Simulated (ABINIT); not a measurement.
The system is GdAg.

```
Gd Ag
1.0
     3.65300    0.00000    0.00000
     0.00000    3.65300    0.00000
     0.00000    0.00000    3.65300
Gd Ag
1 1
Direct
  0.50000 0.50000 0.50000
  0.00000 0.00000 0.00000
```

```yaml
Program: ABINIT 10.8.3 (patched build)
Task: relaxation of cell and atoms
Functional: PBEsol
Potentials_or_basis: JTH PAW PBE v2.0
Cutoff: 544 eV
k_mesh: 5 × 5 × 5
Occupations: fermi-dirac, width 0.05 eV
Spin: collinear spin, ferromagnetic start
Starting_moments: "[7.0, 0.0] μB"
```

At the start: pressure -2.0 GPa; volume 24.37 Å³/atom.

Task: Where does the relaxation end?

Result: Over 4 steps the energy falls by 4.5 meV/atom and the volume is 23.65 Å³/atom (-3.0 %); space group Pm-3m (No. 221, to 0.05 Å); moment 7.19 μB per cell.

Step by step:
| step | energy change (eV) | largest force (eV/Å) | pressure (GPa) | volume (Å³) |
| --- | --- | --- | --- | --- |
| 1 | 0.0000 | 0.0000 | -1.96 | 48.75 |
| 2 | -0.0032 | 0.0000 | -1.59 | 48.45 |
| 3 | -0.0091 | 0.0000 | 0.08 | 47.25 |
| 4 | -0.0091 | 0.0000 | 0.00 | 47.31 |

Final structure:
```xyz
2
Lattice="3.6166 0.0000 0.0000 0.0000 3.6166 0.0000 0.0000 0.0000 3.6166" Properties=species:S:1:pos:R:3 pbc="T T T"
Gd    1.8083    1.8083    1.8083
Ag    0.0000    0.0000    0.0000
```

Caveat: Libxc's GGAs can fail where the two spin gradients oppose each other; the PAW data sets were made with another functional, which shifts forces and pressure a little; without U or exact exchange the f levels are misplaced, which can shift volumes.

Timing: a run of the PBEsol cell relaxation behind this (2 atoms in its input) took 4.9 min (wall time) on one thread of Arm Neoverse V1. Launch command: `abinit run.abi > log 2>&1`. The host was shared with other jobs, which can slow a run.
